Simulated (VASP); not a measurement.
# Density of states at the Fermi level: no diagonalisation on the second mesh

KPOINTS_OPT_MODE = 0 doesn't diagonalise at the extra k points, so their levels aren't eigenvalues.

Each of these inputs has this fault, where another one for the same material works. The last column compares the two results.

| Material | Functional | What happens |
|---|---|---|
| Sr, Fm-3m (no. 225) | PBE | Fermi level on the dense mesh 14.139 in place of 1.536 eV; states at the Fermi level 0.426 in place of 1.023 states/eV/atom |
| AlCo, Pm-3m (no. 221) | LDA | Fermi level on the dense mesh 27.125 in place of 10.752 eV; states at the Fermi level 0.4501 in place of 0.3573 states/eV/atom |
| Y, P6_3/mmc (no. 194) | PBEsol | Fermi level on the dense mesh 12.353 in place of 2.864 eV; states at the Fermi level 0.3664 in place of 2.103 states/eV/atom |
| W, Im-3m (no. 229) | PBE | Fermi level on the dense mesh 36.484 in place of 11.480 eV; states at the Fermi level 0.9176 in place of 0.4026 states/eV/atom |
| ZnAu, Pm-3m (no. 221) | LDA | Fermi level on the dense mesh 32.299 in place of 6.880 eV; states at the Fermi level 0.6816 in place of 0.2458 states/eV/atom |
| AlFe, Pm-3m (no. 221) | PBE | Fermi level on the dense mesh 25.502 in place of 7.681 eV; states at the Fermi level 0.4003 in place of 1.225 states/eV/atom |
| Pb, Fm-3m (no. 225) | PBE | Fermi level on the dense mesh 29.204 in place of 7.337 eV; states at the Fermi level 1.162 in place of 0.5149 states/eV/atom |
| Pd, Fm-3m (no. 225) | PBEsol | Fermi level on the dense mesh 34.278 in place of 9.599 eV; states at the Fermi level 0.6847 in place of 2.55 states/eV/atom |

The input for Sr that works:

INCAR:
```
SYSTEM = Sr
ALGO     = Normal         ! electronic algorithm
EDIFF    = 1E-6           ! SCF threshold, eV
ENCUT    = 400            ! plane-wave cutoff, eV
GGA      = PE             ! functional
ISMEAR   = -5             ! smearing method
KPAR     = 2            
KPOINTS_OPT_MODE= 1            
KSPACING_OPT= 0.14         
LASPH    = .True.         ! aspherical terms in the spheres
LCHARG   = .False.        ! write CHGCAR
LREAL    = .False.        ! projectors in reciprocal space
LWAVE    = .False.        ! write WAVECAR
NBANDS   = 13             ! bands
NEDOS    = 3001           ! points of the DOS
NELM     = 120            ! most SCF steps
PREC     = Accurate       ! precision mode
SIGMA    = 0.05           ! smearing width, eV
```

KPOINTS:
```
Automatic mesh
0
Gamma
  7 7 7
  0 0 0
```

POSCAR:
```
Sr
1.0
    0.0000000000      3.0423500000      3.0423500000
    3.0423500000      0.0000000000      3.0423500000
    3.0423500000      3.0423500000      0.0000000000
Sr
1
Direct
    0.0000000000      0.0000000000      0.0000000000
```

Commands:
```
cat potpaw_PBE.64/Sr_sv/POTCAR > POTCAR
mpirun -np 2 vasp_std > vasp.out
```

Changes against the working input:
```
- KPOINTS_OPT_MODE = 1
+ KPOINTS_OPT_MODE = 0
```

The working inputs serve as the yardstick here. Their own meshes and cutoffs needn't be converged.

Run times: 24 timed runs behind this took 2.9 s to 23 min of wall time each (median 13 s), on 2 MPI ranks of various AMD EPYC and Intel Xeon processors. Among them: LDA relaxation (2 runs, 2 atoms), 7.1 to 19 min each; PBEsol relaxation (2 runs), 3.8 to 23 min each; PBE relaxation (4 runs), 11 to 22 min each. The times give a sense of scale, and aren't a controlled comparison. The hosts were shared with other jobs.
